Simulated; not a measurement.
# Ta: a listed cell, distorted in several ways, part 2 of 2

How do energy, forces, pressure and gap of Ta change under random distortions, swapped elements, other functionals? Each case is one self-consistent run.

DFT PBE, scalar-relativistic, plane waves, PAW. The steps go on from the part before.

## 6. Random moves and strain, cell strained

What differs from the listed cell: strain xx, yy, zz, yz, xz, xy = -0.9, -3.8, +2.2, +0.1, -0.8, -2.4 %.

input.yaml reads:

```yaml
crystal:
  lattice:
    - [-0.0672668, 2.0325841, 2.1583401]
    - [2.0755015, -0.0485933, 2.1396666]
    - [2.0412351, 1.9796442, -0.0143269]
  atoms:
    - { symbol: Ta, position: [0.0, 0.0, 0.0] }
basis:
  ecutwfc: 420
kpoints:
  mp_grid: { grid: [14, 14, 16] }
hamiltonian:
  xc: pbe
scf:
  occupations: { method: gaussian, width: 0.1 }
output:
  forces: true
  stress: true
  eigenvalues: true
```

On the command line:

```console
> dft run input.yaml --threads 1 --pin off --max-ram 1331MiB --backend cpu --events-out ev --progress --plain --runs-dir out
```

Log:

```text
Warning: RAYON_NUM_THREADS=1 ignored (pool sized by the plan → 1); use --threads N
Engine: dft, x86_64-unknown-linux-gnu
Pseudopotentials: kind: paw
Pseudopotential: Ta, paw, valence charge 13, recommended cutoff 420 eV (normal), Ta.paw
Functional definition: PBE
  parameter kappa = 0.804
  parameter beta = 0.06672455060314922
  exchange = pbe_x(kappa = kappa, mu = beta*pi^2/3)
  correlation = pbe_c(beta = beta)
Crystal: 1 atoms, lattice volume = 18.305 Å³
Basis set: ecut = 420 eV, 345 PW (Γ), exchange–correlation on 40×40×40 points (8 copies of the dense FFT grid, shifted against one another)
Bands: 11, of which v1, the nominal top of the filled ones, is band 7 counted from 1 (6 counted from 0)
Symmetry: 2 space group operations
Space group: P-1 (ITA 2), of the structure as read, at distance tolerance 2.6e-5 Å
k-points: 1572 of 3136
Non-local potential: Ta, projectors of the file, l = 0: 3, l = 1: 2, l = 2: 2, l = 3: 1
PAW form: soft (Blöchl's): semilocal exchange-correlation on the pseudo side does not see the compensation charge
PAW one-centre angular grid: Ta, 590 points (default); XC on 64 Gauss nodes
Initial density: superposition of atomic densities (neutral atoms: chi_scale 0, normalization atom), corrected by the library's trained network
Initial wavefunctions: pseudopotential atomic-orbital guess
Functional: x = pbe(κ = 0.804, μ = 0.2195149727645171), c = pbe(β = 0.06672455060314922)
SCF iter   1: F=—  HF=-9932.010432 eV  |F-HF|=—  |Δ(HF+E_count)|=         —  Δρ=3.85e-3  dr2=1.48e-3  ethr=1.77e-3  ⟨swp⟩=5.1  Hψ=97240  notcnv=0
preconditioner: auto → none  [metal: Δε(μ)=0.001 eV  Ē_g=8.049 eV  σ=0.100 eV  W_gap=0.00  n_scr=4 (ndim 8)  ℏωp=19.4 eV  f_vac=0.000  D(μ)=1.32/eV (n_scr^D=14)  sad-step TF]
SCF iter   2: F=—  HF=-9932.010282 eV  |F-HF|=—  |Δ(HF+E_count)|=   1.49e-4  Δρ=2.24e-3  dr2=5.15e-4  ethr=1.14e-5  ⟨swp⟩=1.9  Hψ=32800  notcnv=0
SCF iter   3: F=—  HF=-9932.010302 eV  |F-HF|=—  |Δ(HF+E_count)|=   1.92e-5  Δρ=2.90e-4  dr2=6.17e-6  ethr=3.96e-6  ⟨swp⟩=1.9  Hψ=20898  notcnv=0
SCF iter   4: F=—  HF=-9932.010299 eV  |F-HF|=—  |Δ(HF+E_count)|=   2.72e-6  Δρ=1.08e-4  dr2=7.24e-7  ethr=4.75e-8  ⟨swp⟩=1.5  Hψ=20052  notcnv=0
iter 5 did not close the SCF: its close was put off for the readings that it lacked (scf_convergence_deferred on its scf_iter line)
SCF iter   5: F=-9932.010299 eV  HF=-9932.010299 eV  |F-HF|=1.58e-8  |Δ(HF+E_count)|=   5.70e-8  Δρ=1.16e-5  dr2=1.87e-8  ethr=5.57e-9  ⟨swp⟩=2.0  Hψ=26176  notcnv=0
SCF iter   6: F=-9932.010299 eV  HF=-9932.010299 eV  |F-HF|=1.26e-10  |Δ(HF+E_count)|=   9.40e-9  Δρ=3.17e-6  dr2=5.76e-10  ethr=1.44e-10  ⟨swp⟩=2.6  Hψ=62440  notcnv=0
SCF 1 converged in 6 iterations: F = -9932.010299 eV  dr2 = 5.76e-10
SCF converged after 6 iterations
Free energy (F): -9932.010299 eV
Harris-Foulkes:  -9932.010299 eV  (|F-HF|=1.26e-10)
Internal energy: -9932.003703 eV  (E = F + TS)
E sigma→0 (E₀):  -9932.007001 eV
Entropy (-TS):   -0.006596 eV (-6.596 meV/atom)
Fermi energy:    18.645622 eV
--- Per-component energies (eV) ---
  E_band       = -107.657090
  E_kinetic    = 365.892952
  E_local      = -557.645751  (includes V_loc(G=0)·N_el)
  E_nonlocal   = 14.587958
  E_hartree    = 193.143149
  E_xc         = -218.414616
  E_vxc        = -203.976469  (∫ρ·V_xc dr)
  E_paw        = -8396.533435  (= ΣΔE_a)
  E_vpaw       = -112.802282  (= ΣTr[D̂ρ^β])
  E_aug_tail   = 0.000150  (compensation charges beyond the density's cutoff)
  E_ewald      = -1333.034109
  E_smearing   = -0.006596  (= −TS)
  E_closure    = 0.000000  (closes the sum)
  Σ components = -9932.010299   (vs F -9932.010299, Δ=0.00e0)
--- Forces (eV/Å), atoms counted from 1 ---
  atom   1  Ta     0.00000000     0.00000000     0.00000000
  max |Σ_I F_I| component: 0.00e0 eV/Å
--- Stress (GPa, compression-positive) ---
        6.064319       2.857463       0.399976
        2.857463       0.312467       0.138377
        0.399976       0.138377       8.912971
  P = ⅓ Tr σ = 5.0966 GPa (50.966 kbar)
--- Band table (eV; the first three rows and the last of 1572) ---
  k-point 0: bands = ["-48.8124", "-14.8636", "-14.7974", "-14.6969", "10.4614", "18.6256", "18.9126", "19.8538", "21.7486", "22.7319", "30.9008"]
  k-point 1: bands = ["-48.8082", "-14.8673", "-14.8204", "-14.7316", "10.6278", "18.6530", "18.9947", "19.7569", "21.6807", "22.6109", "31.2493"]
  k-point 2: bands = ["-48.7962", "-14.9286", "-14.8768", "-14.7867", "11.1048", "18.6046", "19.1971", "19.6462", "21.5557", "22.3289", "32.0838"]
  k-point 1571: bands = ["-48.6958", "-15.9394", "-15.0140", "-14.9599", "14.0292", "18.4821", "19.0605", "19.7677", "24.3435", "25.0796", "29.5840"]
```

Run time: 33 s. Hardware: 1 thread of an x86-64 CPU, shared host; peak memory 0.6 GiB.

## 7. One element swapped, cell strained: Ta → V, first probe

Against the listed cell: V takes all sites of Ta, and lengths are scaled by 0.940 as a first guess of the size; strain xx, yy, zz, yz, xz, xy = +1.2, +1.2, +1.2, +0.0, +0.0, +0.0 %.

input.yaml reads:

```yaml
crystal:
  lattice:
    - [0.0, 2.006843788, 2.006843788]
    - [2.006843788, 0.0, 2.006843788]
    - [2.006843788, 2.006843788, 0.0]
  atoms:
    - { symbol: V, position: [0.0, 0.0, 0.0], spin: 2.0 }
basis:
  ecutwfc: 420
kpoints:
  mp_grid: { grid: [8, 8, 8] }
hamiltonian:
  xc: pbe
scf:
  occupations: { method: gaussian, width: 0.1 }
  lower_state_search: "off"
output:
  forces: true
  stress: true
  eigenvalues: true
  populations: true
magnetization:
  spin_polarized: true
```

On the command line:

```console
> dft run input.yaml --threads 1 --pin off --max-ram 1331MiB --backend cpu --events-out ev --progress --plain --runs-dir out
```

Log:

```text
[... 53 lines left out ...]
SCF 1 converged in 23 iterations: F = -2912.007915 eV  dr2 = 4.73e-11
SCF converged after 23 iterations
Magnetization: 0.0001 μB (6.5000 up, 6.5000 down)
Absolute magnetization: 0.0001 μB (∫|ρ↑−ρ↓|, with the PAW one-centre terms)
Spin contamination: 0.0000 ħ² per cell (⟨S²⟩ above its minimum at these occupations)
Per-site moments (μB) at R_I (Å): [(6.132642550297842e-5, 1.1707186023034408)]
Free energy (F): -2912.007915 eV
Harris-Foulkes:  -2912.007915 eV  (|F-HF|=4.27e-11)
Internal energy: -2911.994627 eV  (E = F + TS)
E sigma→0 (E₀):  -2912.001271 eV
Entropy (-TS):   -0.013289 eV (-13.289 meV/atom)
Fermi energy:    13.558639 eV
--- Per-component energies (eV) ---
  E_band       = -187.923335
  E_kinetic    = 331.591805
  E_local      = -1019.680784  (includes V_loc(G=0)·N_el)
  E_nonlocal   = -46.210676
  E_hartree    = 452.750417
  E_xc         = -128.868716
  E_vxc        = -163.208865  (∫ρ·V_xc dr)
  E_paw        = -1111.652408  (= ΣΔE_a)
  E_vpaw       = -195.916210  (= ΣTr[D̂ρ^β])
  E_aug_tail   = 0.000267  (compensation charges beyond the density's cutoff)
  E_ewald      = -1389.924531
  E_smearing   = -0.013289  (= −TS)
  E_closure    = 0.000000  (closes the sum)
  Σ components = -2912.007915   (vs F -2912.007915, Δ=0.00e0)
--- Forces (eV/Å), atoms counted from 1 ---
  atom   1  V     -0.00000000     0.00000000     0.00000000
  max |Σ_I F_I| component: 1.03e-31 eV/Å
--- Stress (GPa, compression-positive) ---
      -19.459231      -0.000000      -0.000000
        0.000000     -19.459231       0.000000
       -0.000000      -0.000000     -19.459231
  P = ⅓ Tr σ = -19.4592 GPa (-194.592 kbar)
--- Band table (eV; the first three rows and the last of 58) ---
  k-point 0 ↑: bands = ["-50.6769", "-24.1997", "-24.1997", "-24.1997", "7.1600", "13.7026", "13.7026", "13.7026", "15.1091", "15.1091", "30.3115", "34.6294"]
  k-point 1 ↑: bands = ["-50.6642", "-24.2735", "-24.2094", "-24.2094", "7.6577", "13.4760", "13.8465", "13.8465", "15.0413", "15.0413", "29.9939", "31.8478"]
  k-point 2 ↑: bands = ["-50.6336", "-24.4493", "-24.2326", "-24.2326", "8.9696", "13.0901", "13.9389", "13.9389", "15.1956", "15.1956", "26.4811", "30.8600"]
  k-point 28 ↓: bands = ["-50.5614", "-24.5199", "-24.5199", "-24.3820", "11.6953", "12.6861", "12.6861", "14.8778", "16.2783", "21.5258", "21.5258", "23.5161"]
--- Löwdin populations: 1 site ---
  site symbol       q [e]    m [muB]
     0      V     12.8191     0.0001
  spilling = 0.013917 (of n_electrons = 13.000000)
```

Run time: 4.6 s. Hardware: 1 thread of an x86-64 CPU, shared host; peak memory 0.28 GiB.

By site:

| atom | Löwdin electrons |
| --- | --- |
| V1 | 12.82 |

The Löwdin counts miss 0.18 of the 13 electrons, which the atomic orbitals do not span, so they are no charges.

## 8. One element swapped, cell strained: Ta → V

input.yaml reads:

```yaml
crystal:
  lattice:
    - [0.0, 2.006843788, 2.006843788]
    - [2.006843788, 0.0, 2.006843788]
    - [2.006843788, 2.006843788, 0.0]
  atoms:
    - { symbol: V, position: [0.0, 0.0, 0.0] }
basis:
  ecutwfc: 420
kpoints:
  mp_grid: { grid: [18, 18, 18] }
hamiltonian:
  xc: pbe
scf:
  occupations: { method: gaussian, width: 0.1 }
output:
  forces: true
  stress: true
  eigenvalues: true
```

On the command line:

```console
> dft run input.yaml --threads 1 --pin off --max-ram 1331MiB --backend cpu --events-out ev --progress --plain --runs-dir out
```

Log:

```text
Warning: RAYON_NUM_THREADS=1 ignored (pool sized by the plan → 1); use --threads N
[... 2 set-up lines as earlier in the session ...]
Pseudopotential: V, paw, valence charge 13, recommended cutoff 420 eV (normal), V.paw
[... 5 set-up lines as earlier in the session ...]
Crystal: 1 atoms, lattice volume = 16.165 Å³
Basis set: ecut = 420 eV, 331 PW (Γ), exchange–correlation on 40×40×40 points (8 copies of the dense FFT grid, shifted against one another)
Bands: 11, of which v1, the nominal top of the filled ones, is band 7 counted from 1 (6 counted from 0)
[... 1 set-up line as earlier in the session ...]
Space group: Fm-3m (ITA 225), of the structure as read, at distance tolerance 2.5e-5 Å
k-points: 195 of 5832
Non-local potential: V, projectors of the file, l = 0: 3, l = 1: 2, l = 2: 3, l = 3: 1
[... 1 set-up line as earlier in the session ...]
PAW one-centre angular grid: V, 590 points (default); XC on 64 Gauss nodes
[... 3 set-up lines as earlier in the session ...]
SCF iter   1: F=—  HF=-2912.013934 eV  |F-HF|=—  |Δ(HF+E_count)|=         —  Δρ=4.34e-3  dr2=2.87e-3  ethr=1.77e-3  ⟨swp⟩=4.0  Hψ=10551  notcnv=0
preconditioner: auto → none  [metal: Δε(μ)=0.009 eV  Ē_g=5.492 eV  σ=0.100 eV  W_gap=0.05  n_scr=0 (ndim 8)  ℏωp=20.7 eV  f_vac=0.000  D(μ)=2.04/eV (n_scr^D=26)]
SCF iter   2: F=—  HF=-2912.013227 eV  |F-HF|=—  |Δ(HF+E_count)|=   7.08e-4  Δρ=1.27e-3  dr2=2.41e-4  ethr=2.21e-5  ⟨swp⟩=1.0  Hψ=3705  notcnv=0
SCF iter   3: F=—  HF=-2912.013214 eV  |F-HF|=—  |Δ(HF+E_count)|=   1.32e-5  Δρ=1.83e-4  dr2=2.64e-6  ethr=1.85e-6  ⟨swp⟩=1.8  Hψ=2373  notcnv=0
SCF iter   4: F=—  HF=-2912.013214 eV  |F-HF|=—  |Δ(HF+E_count)|=   5.35e-7  Δρ=1.64e-5  dr2=1.20e-8  ethr=2.03e-8  ⟨swp⟩=2.7  Hψ=3396  notcnv=0
iter 5 did not close the SCF: its close was put off for the readings that it lacked (scf_convergence_deferred on its scf_iter line)
SCF iter   5: F=-2912.013214 eV  HF=-2912.013214 eV  |F-HF|=7.55e-11  |Δ(HF+E_count)|=   3.01e-8  Δρ=1.54e-6  dr2=1.24e-10  ethr=9.20e-11  ⟨swp⟩=2.0  Hψ=3377  notcnv=0
SCF iter   6: F=-2912.013214 eV  HF=-2912.013214 eV  |F-HF|=4.55e-13  |Δ(HF+E_count)|=  5.23e-11  Δρ=5.75e-8  dr2=3.61e-13  ethr=1.00e-12  ⟨swp⟩=1.3  Hψ=6599  notcnv=0
SCF 1 converged in 6 iterations: F = -2912.013214 eV  dr2 = 3.61e-13
SCF converged after 6 iterations
Free energy (F): -2912.013214 eV
Harris-Foulkes:  -2912.013214 eV  (|F-HF|=4.55e-13)
Internal energy: -2912.002848 eV  (E = F + TS)
E sigma→0 (E₀):  -2912.008031 eV
Entropy (-TS):   -0.010366 eV (-10.366 meV/atom)
Fermi energy:    13.542637 eV
--- Per-component energies (eV) ---
  E_band       = -187.787837
  E_kinetic    = 331.626740
  E_local      = -1019.928702  (includes V_loc(G=0)·N_el)
  E_nonlocal   = -46.144135
  E_hartree    = 452.931537
  E_xc         = -128.863738
  E_vxc        = -163.202845  (∫ρ·V_xc dr)
  E_paw        = -1111.700286  (= ΣΔE_a)
  E_vpaw       = -196.002211  (= ΣTr[D̂ρ^β])
  E_aug_tail   = 0.000267  (compensation charges beyond the density's cutoff)
  E_ewald      = -1389.924531
  E_smearing   = -0.010366  (= −TS)
  E_closure    = -0.000000  (closes the sum)
  Σ components = -2912.013214   (vs F -2912.013214, Δ=0.00e0)
--- Forces (eV/Å), atoms counted from 1 ---
  atom   1  V     -0.00000000    -0.00000000    -0.00000000
  max |Σ_I F_I| component: 1.11e-31 eV/Å
--- Stress (GPa, compression-positive) ---
      -19.757805       0.000000      -0.000000
        0.000000     -19.757805       0.000000
        0.000000      -0.000000     -19.757805
  P = ⅓ Tr σ = -19.7578 GPa (-197.578 kbar)
--- Band table (eV; the first three rows and the last of 195) ---
  k-point 0: bands = ["-50.6619", "-24.1855", "-24.1855", "-24.1855", "7.1605", "13.7128", "13.7128", "13.7128", "15.1200", "15.1200", "30.3098"]
  k-point 1: bands = ["-50.6593", "-24.2008", "-24.1875", "-24.1875", "7.2609", "13.6636", "13.7457", "13.7457", "15.1016", "15.1016", "30.3220"]
  k-point 2: bands = ["-50.6518", "-24.2445", "-24.1932", "-24.1932", "7.5560", "13.5289", "13.8314", "13.8314", "15.0609", "15.0609", "30.1531"]
  k-point 194: bands = ["-50.5464", "-24.5308", "-24.4812", "-24.3678", "11.6609", "12.4332", "12.9833", "14.9343", "16.2910", "20.9125", "22.1480"]
```

Wall time 3.3 s (1 thread of an x86-64 CPU, shared host); peak memory 0.33 GiB.

## 9. Functional and cell changed: PBEsol

The change: strain xx, yy, zz, yz, xz, xy = -1.1, -1.1, -1.1, +0.0, +0.0, +0.0 %.

input.yaml reads:

```yaml
crystal:
  lattice:
    - [0.0, 2.086368, 2.086368]
    - [2.086368, 0.0, 2.086368]
    - [2.086368, 2.086368, 0.0]
  atoms:
    - { symbol: Ta, position: [0.0, 0.0, 0.0] }
basis:
  ecutwfc: 420
kpoints:
  mp_grid: { grid: [18, 18, 18] }
hamiltonian:
  xc: pbesol
scf:
  occupations: { method: gaussian, width: 0.1 }
output:
  forces: true
  stress: true
  eigenvalues: true
```

On the command line:

```console
> dft run input.yaml --threads 1 --pin off --max-ram 1331MiB --backend cpu --events-out ev --progress --plain --runs-dir out
```

Log:

```text
Warning: RAYON_NUM_THREADS=1 ignored (pool sized by the plan → 1); use --threads N
[... 3 set-up lines as earlier in the session ...]
Functional definition: PBEsol
  exchange = pbesol_x
  correlation = pbesol_c
Crystal: 1 atoms, lattice volume = 18.164 Å³
Basis set: ecut = 420 eV, 339 PW (Γ), exchange–correlation on 40×40×40 points (8 copies of the dense FFT grid, shifted against one another)
Bands: 11, of which v1, the nominal top of the filled ones, is band 7 counted from 1 (6 counted from 0)
[... 1 set-up line as earlier in the session ...]
Space group: Fm-3m (ITA 225), of the structure as read, at distance tolerance 2.6e-5 Å
k-points: 195 of 5832
[... 2 set-up lines as earlier in the session ...]
PAW frozen core: Ta, regenerated for the run's functional, and the local potential with it (the file was generated under x = pbe(κ = 0.804, μ = 0.2195149727645171), c = pbe(β = 0.06672455060314922))
[... 3 set-up lines as earlier in the session ...]
Functional: x = pbesol(κ = 0.804, μ = 0.12345679012345678), c = pbesol(β = 0.046)
SCF iter   1: F=—  HF=-9806.235241 eV  |F-HF|=—  |Δ(HF+E_count)|=         —  Δρ=2.49e-3  dr2=3.84e-4  ethr=1.77e-3  ⟨swp⟩=5.2  Hψ=12035  notcnv=0
preconditioner: auto → none  [metal: Δε(μ)=0.014 eV  Ē_g=8.094 eV  σ=0.100 eV  W_gap=0.08  n_scr=0 (ndim 8)  ℏωp=19.5 eV  f_vac=0.000  D(μ)=1.39/eV (n_scr^D=14)]
SCF iter   2: F=—  HF=-9806.235147 eV  |F-HF|=—  |Δ(HF+E_count)|=   9.35e-5  Δρ=1.29e-3  dr2=8.71e-5  ethr=2.95e-6  ⟨swp⟩=2.2  Hψ=4682  notcnv=0
SCF iter   3: F=—  HF=-9806.235201 eV  |F-HF|=—  |Δ(HF+E_count)|=   5.36e-5  Δρ=1.52e-4  dr2=1.26e-6  ethr=6.70e-7  ⟨swp⟩=1.6  Hψ=2410  notcnv=0
SCF iter   4: F=—  HF=-9806.235201 eV  |F-HF|=—  |Δ(HF+E_count)|=   5.29e-8  Δρ=5.27e-5  dr2=1.47e-7  ethr=9.70e-9  ⟨swp⟩=2.6  Hψ=3316  notcnv=0
iter 5 did not close the SCF: its close was put off for the readings that it lacked (scf_convergence_deferred on its scf_iter line)
SCF iter   5: F=-9806.235201 eV  HF=-9806.235201 eV  |F-HF|=4.37e-9  |Δ(HF+E_count)|=   2.86e-8  Δρ=6.39e-6  dr2=6.77e-9  ethr=1.13e-9  ⟨swp⟩=2.1  Hψ=3342  notcnv=0
SCF iter   6: F=-9806.235201 eV  HF=-9806.235201 eV  |F-HF|=2.04e-10  |Δ(HF+E_count)|=   2.47e-9  Δρ=2.55e-6  dr2=4.24e-10  ethr=5.21e-11  ⟨swp⟩=2.9  Hψ=7861  notcnv=0
SCF 1 converged in 6 iterations: F = -9806.235201 eV  dr2 = 4.24e-10
SCF converged after 6 iterations
Free energy (F): -9806.235201 eV
Harris-Foulkes:  -9806.235201 eV  (|F-HF|=2.04e-10)
Internal energy: -9806.228265 eV  (E = F + TS)
E sigma→0 (E₀):  -9806.231733 eV
Entropy (-TS):   -0.006936 eV (-6.936 meV/atom)
Fermi energy:    18.678611 eV
--- Per-component energies (eV) ---
  E_band       = -107.486580
  E_kinetic    = 365.925768
  E_local      = -554.705067  (includes V_loc(G=0)·N_el)
  E_nonlocal   = 17.211408
  E_hartree    = 191.318849
  E_xc         = -216.850831
  E_vxc        = -203.626795  (∫ρ·V_xc dr)
  E_paw        = -8272.396181  (= ΣΔE_a)
  E_vpaw       = -114.929728  (= ΣTr[D̂ρ^β])
  E_aug_tail   = 0.000171  (compensation charges beyond the density's cutoff)
  E_ewald      = -1336.946028
  E_core_change = 0.213646  (= ΣΔE_core)
  E_smearing   = -0.006936  (= −TS)
  E_closure    = 0.000000  (closes the sum)
  Σ components = -9806.235201   (vs F -9806.235201, Δ=0.00e0)
--- Forces (eV/Å), atoms counted from 1 ---
  atom   1  Ta     0.00000000     0.00000000    -0.00000000
  max |Σ_I F_I| component: 1.27e-31 eV/Å
--- Stress (GPa, compression-positive) ---
        0.427738      -0.000000      -0.000000
       -0.000000       0.427738       0.000000
        0.000000      -0.000000       0.427738
  P = ⅓ Tr σ = 0.4277 GPa (4.277 kbar)
--- Band table (eV; the first three rows and the last of 195) ---
  k-point 0: bands = ["-48.7822", "-14.7424", "-14.7424", "-14.7424", "10.4118", "19.0960", "19.0960", "19.0960", "22.2268", "22.2268", "30.9329"]
  k-point 1: bands = ["-48.7791", "-14.7796", "-14.7470", "-14.7470", "10.5409", "18.9827", "19.1584", "19.1584", "22.1632", "22.1632", "31.2023"]
  k-point 2: bands = ["-48.7702", "-14.8856", "-14.7604", "-14.7604", "10.9149", "18.6892", "19.3211", "19.3211", "22.0190", "22.0190", "31.9165"]
  k-point 194: bands = ["-48.6446", "-15.5489", "-15.4344", "-15.1712", "15.7031", "17.0219", "17.9829", "20.8239", "25.4437", "28.8531", "28.9619"]
```

Wall time 4.1 s (1 thread of an x86-64 CPU, shared host); peak memory 0.33 GiB.

## 10. Results

What follows sums up all 2 parts.

```
step                                         case  energy (meV/atom)  pressure (GPa)  largest force (eV/Å)  gap on the mesh (eV)
   3   one element swapped, cell strained: Ta → W                n/a           -28.4                  0.00                  0.00
   5  one element swapped, cell strained: Ta → Au                n/a           184.9                  0.00                  0.00
   6       random moves and strain, cell strained               +0.0             5.1                  0.00                  0.00
   8   one element swapped, cell strained: Ta → V                n/a           -19.8                  0.00                  0.00
   9          functional and cell changed: PBEsol                n/a             0.4                  0.00                  0.00
```

Energies are counted from step 6, with the smearing taken to zero. Other atoms or functionals have another zero of energy (n/a). A gap of 0.00 means none on the mesh at this level.

In words: With one atom in the cell, moving it shifts the whole crystal, so no force arises from that. The runs treat Au, Ta, W without spin-orbit coupling.
